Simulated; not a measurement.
# Fe (Fmmm): reference runs

How does Fe come out in PBE? The cell is run as given and disturbed.

Program: an electronic-structure code. These are calculated values, not measurements. Logs are shortened: lines on timing, memory, paths and dates and some standing lists are left out, and cuts for length are marked.

### 1 The structure

Symmetry: Fmmm, No. 69, orthorhombic system. Conventional cell: a = 2.997 Å, b = 3.883 Å, c = 3.930 Å, α = 90.00°, β = 90.00°, γ = 90.00°. Around Fe (site symmetry mmm) lie 12 Fe at 2.45 to 2.76 Å.

### 2 Single point, PBE, collinear spin, ferromagnetic start

Input file input.yaml:

```yaml
crystal:
  lattice:
    - [0.0, 1.9417396906, 1.9651051623]
    - [1.4984397099, 0.0, 1.9651051623]
    - [1.4984397099, 1.9417396906, 0.0]
  atoms:
    - { symbol: Fe, position: [0.0, 0.0, 0.0], spin: 3.0 }
hamiltonian:
  xc: pbe
  pseudopotentials: { kind: paw }
magnetization:
  spin_polarized: true
kpoints:
  mp_grid: { grid: [13, 13, 13] }
scf:
  occupations: { method: fermi_dirac, width: 0.05 }
output:
  forces: true
  stress: true
  eigenvalues: true
```

Potentials or basis: built-in PAW.

Run with:

```
> dft run input.yaml --threads 2 --pin off --max-ram 5120MiB --backend cpu --events-out ev --progress --plain --runs-dir out
```

Standard output:

```text
Warning: RAYON_NUM_THREADS=2 ignored (pool sized by the plan → 2); use --threads N
Engine: dft, aarch64-unknown-linux-gnu
Pseudopotentials: kind: paw
Pseudopotential: Fe, paw, valence charge 16, recommended cutoff 420 eV (normal), Fe.paw
Functional definition: PBE
  parameter kappa = 0.804
  parameter beta = 0.06672455060314922
  exchange = pbe_x(kappa = kappa, mu = beta*pi^2/3)
  correlation = pbe_c(beta = beta)
Crystal: 1 atoms, lattice volume = 11.435 Å³
Basis set: ecut = 420 eV, 221 PW (Γ), exchange–correlation on 40×36×36 points (8 copies of the dense FFT grid, shifted against one another)
Bands: 14, of which v1, the nominal top of the filled ones, is band 8 counted from 1 (7 counted from 0)
Symmetry: 8 space group operations
Space group: Fmmm (ITA 69), of the structure as read, at distance tolerance 2.3e-5 Å
Magnetic group: BNS 69.521 (UNI 619), of the structure as read, at distance tolerance 2.3e-5 Å
k-points: 343 of 2197
Non-local potential: Fe, projectors of the file, l = 0: 3, l = 1: 2, l = 2: 3, l = 3: 1
PAW form: soft (Blöchl's): semilocal exchange-correlation on the pseudo side does not see the compensation charge
PAW one-centre angular grid: Fe, 590 points (default); XC on 64 Gauss nodes
Initial density: superposition of atomic densities (chi_scale 0.1, normalization cell)
Starting moments: Σ|m| = 3 μB on 1 of 1 site
Initial wavefunctions: pseudopotential atomic-orbital guess
Functional: x = pbe(κ = 0.804, μ = 0.2195149727645171), c = pbe(β = 0.06672455060314922)
SCF iter   1: F=—  HF=-4480.623005 eV  |F-HF|=—  |Δ(HF+E_count)|=         —  Δρ=1.39e-1 (↑1.39e-1 ↓4.89e-2)  dr2=1.63e0  dr2_m=5.81e-1  M=2.098 μB ∫|m|=2.130 μB  β_m=0.30  ethr=3.10e-3  ⟨swp⟩=4.8  Hψ=46259  notcnv=0
Mixer restart at iter 1: flushing history
preconditioner: auto → none  [metal: Δε(μ)=0.004 eV  Ē_g=14.377 eV  σ=0.050 eV  W_gap=0.02  n_scr=0 (ndim 8)  ℏωp=31.1 eV  f_vac=0.000  D(μ)=1.21/eV (n_scr^D=14)]
SCF iter   2: F=—  HF=-4479.866590 eV  |F-HF|=—  |Δ(HF+E_count)|=   7.56e-1  Δρ=3.20e-2 (↑2.19e-2 ↓3.20e-2)  dr2=4.72e-2  dr2_m=5.39e-2  M=2.302 μB ∫|m|=2.363 μB  β_m=0.30  ethr=3.10e-3  ⟨swp⟩=3.2  Hψ=24099  notcnv=0  defer=640
SCF iter   3: F=—  HF=-4480.108763 eV  |F-HF|=—  |Δ(HF+E_count)|=   2.42e-1  Δρ=2.44e-2 (↑1.91e-2 ↓2.44e-2)  dr2=3.09e-3  dr2_m=4.74e-2  M=2.247 μB ∫|m|=2.318 μB  β_m=0.59  ethr=2.95e-4  ⟨swp⟩=3.2  Hψ=20229  notcnv=0  defer=657
SCF iter   4: F=—  HF=-4480.432855 eV  |F-HF|=—  |Δ(HF+E_count)|=   3.24e-1  Δρ=7.42e-3 (↑4.52e-3 ↓7.42e-3)  dr2=6.08e-3  dr2_m=2.01e-3  M=2.204 μB ∫|m|=2.306 μB  β_m=0.76  ethr=1.93e-5  ⟨swp⟩=2.7  Hψ=20276  notcnv=0  defer=656
SCF iter   5: F=—  HF=-4480.467201 eV  |F-HF|=—  |Δ(HF+E_count)|=   3.43e-2  Δρ=1.87e-3 (↑1.00e-3 ↓1.87e-3)  dr2=4.39e-4  dr2_m=9.38e-5  M=2.178 μB ∫|m|=2.292 μB  β_m=0.82  ethr=1.93e-5  ⟨swp⟩=2.4  Hψ=20542  notcnv=0  defer=654
SCF iter   6: F=—  HF=-4480.468034 eV  |F-HF|=—  |Δ(HF+E_count)|=   8.33e-4  Δρ=1.10e-3 (↑1.10e-3 ↓2.10e-4)  dr2=1.03e-4  dr2_m=2.94e-5  M=2.169 μB ∫|m|=2.285 μB  β_m=0.91  ethr=2.75e-6  ⟨swp⟩=2.4  Hψ=17529  notcnv=0  defer=652
SCF iter   7: F=—  HF=-4480.468031 eV  |F-HF|=—  |Δ(HF+E_count)|=   2.57e-6  Δρ=4.42e-4 (↑4.42e-4 ↓1.14e-4)  dr2=2.10e-5  dr2_m=3.63e-6  M=2.169 μB ∫|m|=2.286 μB  β_m=0.89  ethr=6.46e-7  ⟨swp⟩=1.0  Hψ=9743  notcnv=0  defer=652
SCF iter   8: F=—  HF=-4480.468027 eV  |F-HF|=—  |Δ(HF+E_count)|=   4.52e-6  Δρ=6.65e-5 (↑6.65e-5 ↓1.81e-5)  dr2=2.81e-7  dr2_m=1.49e-7  M=2.170 μB ∫|m|=2.286 μB  β_m=0.94  ethr=1.32e-7  ⟨swp⟩=1.9  Hψ=11609  notcnv=0  defer=652
SCF iter   9: F=—  HF=-4480.468027 eV  |F-HF|=—  |Δ(HF+E_count)|=   9.68e-8  Δρ=1.37e-5 (↑6.85e-6 ↓1.37e-5)  dr2=7.23e-9  dr2_m=9.99e-9  M=2.170 μB ∫|m|=2.287 μB  β_m=0.93  ethr=1.75e-9  ⟨swp⟩=2.0  Hψ=14316  notcnv=0  defer=652
SCF iter  10: F=-4480.468027 eV  HF=-4480.468027 eV  |F-HF|=7.28e-12  |Δ(HF+E_count)|=  2.65e-10  Δρ=1.16e-6 (↑1.16e-6 ↓7.98e-7)  dr2=2.39e-11  dr2_m=9.39e-11  M=2.170 μB ∫|m|=2.287 μB  ethr=4.52e-11  ⟨swp⟩=4.9  Hψ=34915  notcnv=0
SCF 1 converged in 10 iterations: F = -4480.468027 eV  dr2 = 2.39e-11
SCF converged after 10 iterations
Magnetization: 2.1697 μB (9.0849 up, 6.9151 down)
Absolute magnetization: 2.2867 μB (∫|ρ↑−ρ↓|, with the PAW one-centre terms)
Spin contamination: 0.0370 ħ² per cell (⟨S²⟩ above its minimum at these occupations)
Per-site moments (μB) at R_I (Å): [(2.2166495484221893, 1.011733477502028)]
Free energy (F): -4480.468027 eV
Harris-Foulkes:  -4480.468027 eV  (|F-HF|=7.28e-12)
Internal energy: -4480.458656 eV  (E = F + TS)
E sigma→0 (E₀):  -4480.463342 eV
Entropy (-TS):   -0.009370 eV (-9.370 meV/atom)
Fermi energy:    18.424835 eV
--- Per-component energies (eV) ---
  E_band       = -213.748682
  E_kinetic    = 350.358215
  E_local      = -2072.519654  (includes V_loc(G=0)·N_el)
  E_nonlocal   = 218.457453
  E_hartree    = 870.252809
  E_xc         = -117.864018
  E_vxc        = -151.770890  (∫ρ·V_xc dr)
  E_paw        = -1366.259453  (= ΣΔE_a)
  E_vpaw       = -298.780152  (= ΣTr[D̂ρ^β])
  E_aug_tail   = 0.000971  (compensation charges beyond the density's cutoff)
  E_ewald      = -2362.884979
  E_smearing   = -0.009370  (= −TS)
  E_closure    = 0.000000  (closes the sum)
  Σ components = -4480.468027   (vs F -4480.468027, Δ=0.00e0)
--- Forces (eV/Å), atoms counted from 1 ---
  atom   1  Fe     0.00000000     0.00000000    -0.00000000
  max |Σ_I F_I| component: 1.36e-31 eV/Å
--- Stress (GPa, compression-positive) ---
       -6.423113       0.000000       0.000000
        0.000000       2.280466      -0.000000
        0.000000      -0.000000       0.832876
  P = ⅓ Tr σ = -1.1033 GPa (-11.033 kbar)
--- Band table (eV; the first three rows and the last of 686) ---
  k-point 0 ↑: bands = ["-69.6745", "-35.4791", "-35.4738", "-35.4689", "9.8952", "15.9685", "16.0570", "16.3870", "17.0772", "17.4637", "41.6234", "43.1093", "43.3673", "47.6535"]
  k-point 1 ↑: bands = ["-69.6702", "-35.4982", "-35.4820", "-35.4722", "10.1338", "15.9812", "16.0658", "16.4283", "17.0405", "17.4360", "40.7865", "42.3883", "43.1223", "46.8326"]
  k-point 2 ↑: bands = ["-69.6582", "-35.5632", "-35.5013", "-35.4729", "10.8202", "15.9353", "15.9868", "16.7045", "16.9781", "17.3904", "37.9413", "41.3178", "42.8024", "46.0005"]
  k-point 342 ↓: bands = ["-66.9679", "-33.3080", "-33.0654", "-32.9258", "14.8745", "16.2844", "18.7913", "20.3037", "20.6225", "21.5386", "27.4906", "34.7409", "36.8500", "41.9157"]
```

Run time: 4.7 s. Hardware: 2 threads of Arm Neoverse V2, shared host; peak memory 0.36 GiB.

Results:

- Free energy: -4480.4680 eV
- Pressure: -1.1 GPa
- Band gap on the k mesh: none (metal or under the smearing width)
- Net moment: 2.17 μB per cell
- Absolute moment: 2.29 μB per cell
- Site moments: Fe +2.22 μB

Stress tensor (GPa, compression positive):
```
-6.42  0.00  0.00
 0.00  2.28  0.00
 0.00  0.00  0.83
```

### 3 Single point, PBE, collinear spin, ferromagnetic start (cell strained at random at fixed volume)

Input file input.yaml:

```yaml
crystal:
  lattice:
    - [0.022659, 1.950637, 1.983711]
    - [1.540589, 0.037744, 1.963694]
    - [1.534376, 1.925584, 0.042032]
  atoms:
    - { symbol: Fe, position: [0.001463, -0.010658, 0.003231], spin: 3.0 }
hamiltonian:
  xc: pbe
  pseudopotentials: { kind: paw }
magnetization:
  spin_polarized: true
kpoints:
  mp_grid: { grid: [13, 13, 13] }
scf:
  occupations: { method: fermi_dirac, width: 0.05 }
output:
  forces: true
  stress: true
  eigenvalues: true
```

Potentials or basis: built-in PAW.

Run with:

```
> dft run input.yaml --threads 2 --pin off --max-ram 5120MiB --backend cpu --events-out ev --progress --plain --runs-dir out
```

Standard output:

```text
Warning: RAYON_NUM_THREADS=2 ignored (pool sized by the plan → 2); use --threads N
Engine: dft, aarch64-unknown-linux-gnu
Pseudopotentials: kind: paw
Pseudopotential: Fe, paw, valence charge 16, recommended cutoff 420 eV (normal), Fe.paw
Functional definition: PBE
  parameter kappa = 0.804
  parameter beta = 0.06672455060314922
  exchange = pbe_x(kappa = kappa, mu = beta*pi^2/3)
  correlation = pbe_c(beta = beta)
Crystal: 1 atoms, lattice volume = 11.435 Å³
Basis set: ecut = 420 eV, 223 PW (Γ), exchange–correlation on 40×36×36 points (8 copies of the dense FFT grid, shifted against one another)
Bands: 14, of which v1, the nominal top of the filled ones, is band 8 counted from 1 (7 counted from 0)
Symmetry: 2 space group operations
Space group: P-1 (ITA 2), of the structure as read, at distance tolerance 2.3e-5 Å
Magnetic group: BNS 2.4 (UNI 4), of the structure as read, at distance tolerance 2.3e-5 Å
k-points: 1099 of 2197
Non-local potential: Fe, projectors of the file, l = 0: 3, l = 1: 2, l = 2: 3, l = 3: 1
PAW form: soft (Blöchl's): semilocal exchange-correlation on the pseudo side does not see the compensation charge
PAW one-centre angular grid: Fe, 590 points (default); XC on 64 Gauss nodes
Initial density: superposition of atomic densities (chi_scale 0.1, normalization cell)
Starting moments: Σ|m| = 3 μB on 1 of 1 site
[... 13 lines left out ...]
SCF iter  10: F=-4480.452483 eV  HF=-4480.452483 eV  |F-HF|=0.00e0  |Δ(HF+E_count)|=  6.58e-10  Δρ=6.33e-7 (↑4.43e-7 ↓6.33e-7)  dr2=1.63e-11  dr2_m=2.06e-11  M=2.205 μB ∫|m|=2.317 μB  ethr=3.95e-12  ⟨swp⟩=4.2  Hψ=102705  notcnv=0
SCF 1 converged in 10 iterations: F = -4480.452483 eV  dr2 = 1.63e-11
SCF converged after 10 iterations
Magnetization: 2.2048 μB (9.1024 up, 6.8976 down)
Absolute magnetization: 2.3168 μB (∫|ρ↑−ρ↓|, with the PAW one-centre terms)
Spin contamination: 0.0366 ħ² per cell (⟨S²⟩ above its minimum at these occupations)
Per-site moments (μB) at R_I (Å): [(2.2470756134333487, 1.0073509958333156)]
Free energy (F): -4480.452483 eV
Harris-Foulkes:  -4480.452483 eV  (|F-HF|=0.00e0)
Internal energy: -4480.443921 eV  (E = F + TS)
E sigma→0 (E₀):  -4480.448202 eV
Entropy (-TS):   -0.008562 eV (-8.562 meV/atom)
Fermi energy:    18.439135 eV
--- Per-component energies (eV) ---
  E_band       = -213.603979
  E_kinetic    = 350.379866
  E_local      = -2073.325524  (includes V_loc(G=0)·N_el)
  E_nonlocal   = 218.607553
  E_hartree    = 870.717827
  E_xc         = -117.860072
  E_vxc        = -151.765834  (∫ρ·V_xc dr)
  E_paw        = -1366.359242  (= ΣΔE_a)
  E_vpaw       = -298.936729  (= ΣTr[D̂ρ^β])
  E_aug_tail   = 0.000885  (compensation charges beyond the density's cutoff)
  E_ewald      = -2362.605215
  E_smearing   = -0.008562  (= −TS)
  E_closure    = 0.000000  (closes the sum)
  Σ components = -4480.452483   (vs F -4480.452483, Δ=0.00e0)
--- Forces (eV/Å), atoms counted from 1 ---
  atom   1  Fe     0.00000000     0.00000000     0.00000000
  max |Σ_I F_I| component: 0.00e0 eV/Å
--- Stress (GPa, compression-positive) ---
       -6.630363      -0.948555      -1.124520
       -0.948553       4.356360      -2.667631
       -1.124520      -2.667631       2.240428
  P = ⅓ Tr σ = -0.0112 GPa (-0.112 kbar)
--- Band table (eV; the first three rows and the last of 2198) ---
  k-point 0 ↑: bands = ["-69.6774", "-35.4984", "-35.4688", "-35.4638", "9.8892", "15.8704", "16.1041", "16.4804", "16.9712", "17.5032", "41.2550", "42.9097", "43.9230", "47.4055"]
  k-point 1 ↑: bands = ["-69.6729", "-35.5046", "-35.4912", "-35.4669", "10.1318", "15.9075", "16.1055", "16.4957", "16.9569", "17.4598", "40.7006", "42.6895", "42.7720", "46.5296"]
  k-point 2 ↑: bands = ["-69.6605", "-35.5590", "-35.5204", "-35.4707", "10.8296", "15.8844", "16.0417", "16.7022", "16.9581", "17.3789", "38.2281", "41.1062", "42.4139", "45.8263"]
  k-point 1098 ↓: bands = ["-66.9353", "-33.3293", "-32.9945", "-32.8744", "14.8677", "17.4579", "18.0284", "19.2442", "20.9170", "20.9292", "26.9376", "37.3977", "39.2717", "44.7838"]
```

Wall time 16 s (2 threads of Arm Neoverse V2, shared host); peak memory 0.59 GiB.

Results:

| Item | Value |
| --- | --- |
| Free energy | -4480.4525 eV |
| Pressure | 0.0 GPa |
| Band gap on the k mesh | none (metal or under the smearing width) |
| Net moment | 2.20 μB per cell |
| Absolute moment | 2.32 μB per cell |
| Site moments | Fe +2.25 μB |

Stress tensor (GPa, compression positive):
```
-6.63 -0.95 -1.12
-0.95  4.36 -2.67
-1.12 -2.67  2.24
```
